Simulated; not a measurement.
## An input for FeS2

The cell (12 atoms) is FeS2 in the coordinates of a database entry, unrelaxed (space group P1). Forces or pressure are large there, so the entry is far from the computed equilibrium and may be faulty or of a sample under other conditions. Source: COD entry 9000595; the sample's temperature and pressure aren't taken into account, and it need not be the stable phase.

Computed with an electronic-structure code, DFT, PBE+U, PAW, plane waves, scalar-relativistic.

```yaml
crystal:
  lattice:
    - [5.4166, 0.0, 0.0]
    - [0.0, 5.4166, 0.0]
    - [0.0, 0.0, 5.4166]
  atoms:
    - { symbol: Fe, position: [0.001, 0.002, 0.003], spin: 4.0 }
    - { symbol: Fe, position: [0.4966, 0.0001, 0.5036], spin: 4.0 }
    - { symbol: Fe, position: [0.5001, 0.502, 0.0011], spin: 4.0 }
    - { symbol: Fe, position: [0.9994, 0.5013, 0.5038], spin: 4.0 }
    - { symbol: S, position: [0.3857, 0.3832, 0.384] }
    - { symbol: S, position: [0.1149, 0.6114, 0.8846] }
    - { symbol: S, position: [0.8854, 0.1157, 0.6143] }
    - { symbol: S, position: [0.6153, 0.8865, 0.1141] }
    - { symbol: S, position: [0.6151, 0.6132, 0.6137] }
    - { symbol: S, position: [0.8854, 0.3818, 0.1149] }
    - { symbol: S, position: [0.1147, 0.8856, 0.3841] }
    - { symbol: S, position: [0.3857, 0.1161, 0.8842] }
magnetization:
  spin_polarized: true
hamiltonian:
  xc: pbe
  pseudopotentials: { kind: paw }
  hubbard: { sites: [{ species: Fe, l: d, u_eff: 5.3 }] }
basis:
  ecutwfc: 420
kpoints:
  mp_grid: { grid: [3, 3, 3] }
scf:
  occupations: { method: fermi_dirac, width: -0.1 }
  lower_state_search: "off"
output:
  forces: true
  stress: true
```

Only one magnetic start was run, with no search, so the state need not be the lowest.

The run was started with:
```sh
dft run input.yaml --threads 2 --pin off --max-ram 5120MiB --backend cpu --events-out ev --progress --plain --runs-dir out
```

Machine: 2 threads of Arm Neoverse V2, with other jobs on the host.

Q: Does the program run this input?

A: No, it refuses it: invalid value for `scf.occupations.width`: must be finite and ≥ 0; got -0.1 eV

Q: What has to change?

A: The fault: negative smearing width. The width has to be positive. Without it the same cell converges in 30 iterations, ferromagnetic, site moments Fe1 2.11, Fe2 2.11, Fe3 2.12, Fe4 2.11 μB, total 7.94 μB per cell, no gap on the k-mesh.
